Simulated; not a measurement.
Level of theory: DFT PBE, scalar-relativistic, plane waves, PAW.

Plane waves to 420 eV, a k mesh through Γ of 9×9×9 on the computed 3-atom cell and Gaussian smearing (0.02 eV); no spin polarisation.

```xyz
3
Lattice="2.1449 1.0286 6.4560 -2.1449 1.0286 6.4560 0.0000 -2.3829 6.5192" Properties=species:S:1:pos:R:3 pbc="T T T"
Cs    0.0000   -0.1063    4.9837
Cs    0.0000   -0.2539   14.4681
O     0.0000    0.0345   -0.0207
```

Problem. Is this geometry at equilibrium? Which atom feels the largest force?

Solution. It isn't. Atom 1 (Cs) feels (0.00, 0.03, -0.21) eV/Å, 0.208 eV/Å in size.

Problem. Give all forces and the stress.

Solution.
```tsv
atom	Fx	Fy	Fz
Cs1	0.000	0.028	-0.206
Cs2	0.000	0.067	0.049
O3	0.000	-0.094	0.157
```
Stress (GPa, compression positive):
```
1.52 0.00 0.00
0.00 2.79 0.30
0.00 0.30 2.18
```

Time and hardware: the PBE single point behind this (3 atoms in its input) took 25 s of wall time on one thread (processor not recorded). The program was a development build.
